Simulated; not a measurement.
**Sn under changes of volume**

One of the cells (27.205 Å³/atom); the others are scaled copies at fixed shape and fractional positions:

```
Sn
1.0
    -1.89465    1.89465    1.89465
     1.89465   -1.89465    1.89465
     1.89465    1.89465   -1.89465
Sn
1
Direct
  0.00000 0.00000 0.00000
```

This isn't the form of Sn at room conditions, which is tetragonal (white tin).

- Program: an electronic-structure code
- Functional: r2SCAN
- Potentials or basis: all-electron LAPW, scalar-relativistic
- Cutoff: 171 eV (chosen from the basis error)
- Basis error allowed: 0.001 eV/atom
- k mesh: 10 × 10 × 10
- Occupations: fermi-dirac, width 0.05 eV
- Spin: no spin polarisation

| volume (Å³/atom) | energy over the lowest point (meV/atom) | pressure (GPa) |
| --- | --- | --- |
| 25.573 | 8.50 | 2.6 |
| 26.117 | 2.31 | 1.3 |
| 26.661 | 0.00 | 0.2 |
| 27.205 | 1.09 | -0.7 |
| 27.749 | 5.23 | -1.6 |
| 28.293 | 12.13 | -2.4 |
| 28.837 | ? | ? |

Problem. What does the run at 28.837 Å³/atom give?

Solution. Energy over the lowest point 21.58 meV/atom; pressure -3.0 GPa.

Worked out: A Birch-Murnaghan fit of order 3 (a polynomial in V^(-2/3)) to the other rows has its minimum at 26.75 Å³/atom with B0 = V·E''(V) = 49 GPa and B' = 4.6. It gives 21.45 meV/atom at 28.837 Å³/atom, against the run's 21.58, and -dE/dV = -3.1 GPa, against -3.0.

Energies are extrapolated to zero smearing.

Timing: 7 timed runs behind this (r2SCAN single point) needed 2.9 to 3.3 s of wall time each (median 3.3 s), on one thread of AMD EPYC 7R13 (Zen 3). Launch command: `dft run input.yaml --threads 1 --pin off --max-ram 3072MiB --backend cpu --events-out ev --progress --plain --runs-dir out`. The hosts were shared with other jobs. The program was a development build.
